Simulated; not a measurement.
## Polymorphs of Au

Level of theory: DFT PBE, scalar-relativistic, plane waves, PAW. Settings: cutoff 420 eV, Γ-centred meshes no coarser than 0.19 Å⁻¹ for metals and 0.3 Å⁻¹ for insulators (2π included), Gaussian smearing.

These are static lattice energies at zero pressure. Larger cells and other orderings weren't all tried, so the list isn't exhaustive. For metals, differences of a few meV/atom aren't resolved. Spin–orbit coupling is left out. No run is spin-polarised.

| # | started from | space group | atoms | V (Å³/atom) | ΔE (meV/atom) | gap on mesh (eV) |
| --- | --- | --- | --- | --- | --- | --- |
| 1 | database cell | Fm-3m (No. 225) | 1 | 18.0 | 0 | 0.00 |
| 2 | hcp type | P6_3/mmc (No. 194) | 2 | 18.0 | 5 | 0.00 |
| 3 | dhcp type | P6_3/mmc (No. 194) | 4 | 18.0 | 5 | 0.00 |
| 4 | samarium (9R) type | R-3m (No. 166) | 3 | 18.0 | 7 | 0.00 |
| 5 | database cell | Cmcm (No. 63) | 2 | 18.0 | 9 | 0.00 |
| 6 | sites of a reported Hg cell, changed | I4/mmm (No. 139) | 1 | 18.1 | 14 | 0.00 |
| 7 | database cell | Im-3m (No. 229) | 1 | 18.0 | 20 | 0.00 |
| 8 | sites of a reported C cell, changed | R-3m (No. 166) | 4 | 18.4 | 34 | 0.00 |
| 9 | lonsdaleite type, changed | P6_3/mmc (No. 194) | 4 | 18.8 | 49 | 0.00 |
| 10 | sites of a reported O cell, changed | R-3m (No. 166) | 2 | 18.8 | 50 | 0.00 |
| 11 | sites of a reported C cell, changed | P6_3/mmc (No. 194) | 8 | 18.8 | 53 | 0.00 |
| 12 | sites of a reported Ga cell | C2/c (No. 15) | 2 | 18.7 | 53 | 0.00 |
| 13 | black phosphorus type, changed | Fmmm (No. 69) | 2 | 18.8 | 54 | 0.00 |
| 14 | sites of a reported S cell, changed | R-3c (No. 167) | 6 | 18.7 | 57 | 0.00 |
| 15 | omega type | P6/mmm (No. 191) | 3 | 18.3 | 63 | 0.00 |
| 16 | simple hexagonal type | P6/mmm (No. 191) | 1 | 19.4 | 73 | 0.00 |
| 17 | beta-tungsten (A15) type | Pm-3n (No. 223) | 8 | 18.6 | 124 | 0.00 |
| 18 | beta-tin type | I4_1/amd (No. 141) | 2 | 19.7 | 153 | 0.00 |
| 19 | a random cell | R-3m (No. 166) | 6 | 22.7 | 192 | 0.00 |
| 20 | simple cubic type | Pm-3m (No. 221) | 1 | 20.8 | 200 | 0.00 |
| 21 | alpha-boron type | R-3m (No. 166) | 12 | 25.7 | 418 | 0.00 |
| 22 | graphite type, changed | P6_3/mmc (No. 194) | 4 | 24.3 | 550 | 0.00 |
| 23 | diamond type | Fd-3m (No. 227) | 2 | 29.3 | 717 | 0.00 |

The first two are tied within the noise. The first: Space group Fm-3m (No. 225), cubic, a = 4.158 Å. Au has 12 Au at 2.94 Å.

Space group Fm-3m (No. 225). a = 4.158 Å, b = 4.158 Å, c = 4.158 Å, α = 90.00°, β = 90.00°, γ = 90.00°
| atom | site | symmetry | x | y | z |
| --- | --- | --- | --- | --- | --- |
| Au | 4a | m-3m | 0.0000 | 0.0000 | 0.0000 |

The second: Space group P6_3/mmc (No. 194), hexagonal, a = 2.913 Å, c = 4.897 Å. Au has 12 Au at 2.91–2.97 Å.

Run times: 55 of the runs behind this (PBE cell relaxation) needed 2.5 s to 5.6 min of wall time each (median 45 s), on 1 to 8 threads of various Arm Neoverse and Intel Xeon processors (where recorded). Some hosts were shared with other jobs. The program was a development build.
